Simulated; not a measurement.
Runs of the program on Mg. It takes space group P6_3/mmc (No. 194, hexagonal). The conventional cell has a = 3.209 Å, b = 3.209 Å, c = 5.210 Å, α = 90.00°, β = 90.00°, γ = 120.00°. Mg (site symmetry -6m2) is surrounded by 12 Mg at 3.20 to 3.21 Å.

```csv
task,level,cell,k mesh,cutoff (eV),smearing,gap on the mesh (eV),pressure (GPa),relaxed volume (Å³/atom)
elastic constants,PBEsol,as given,7 × 7 × 4,115,fermi-dirac 0.05 eV,none,-0.9,-
relaxation of cell and atoms,PBEsol,relaxed,10 × 10 × 5,-,fermi-dirac 0.05 eV,-,0.0,22.56
relaxation of cell and atoms,BLYP+D4,relaxed,10 × 10 × 5,-,fermi-dirac 0.05 eV,-,0.0,(b)
single point,r2SCAN,as given,10 × 10 × 5,104,tetrahedron,none,-1.3,-
relaxation of cell and atoms,revPBE+D3(BJ),relaxed,10 × 10 × 5,-,fermi-dirac 0.05 eV,-,0.0,(a)
```

Alike in all rows: potentials or basis all-electron LAPW, scalar-relativistic; no spin polarisation; basis error allowed 0.001 eV/atom.

Question: Fill in the values left out.

Answer: (a) 21.27; (b) 23.22.

Caveats: the k mesh is thin for a metal, which can move the energy by tens of meV per atom (some runs); a metal's response needs a denser mesh (some runs); the elastic tensor has a negative eigenvalue, so either the cell is unstable as it stands or the mesh is too thin (some runs); with tetrahedron occupations forces and stress needn't match the slope of the energy (some runs).

A gap of «none» marks a metal or a gap under the smearing width.

Runs at the PBE level aren't shown here.

Wall times with 2 atoms in the input: r2SCAN single point, 6.5 s; revPBE+D3(BJ) cell relaxation, 15 s; PBEsol cell relaxation, 20 s; PBEsol elastic-constant run, 32 s; BLYP+D4 cell relaxation, 85 s. They ran on one thread of Intel Xeon at 2.5 GHz (Skylake/Cascade Lake). This isn't a like-for-like benchmark. The hosts were shared, so the times are rough. The program was a development build.
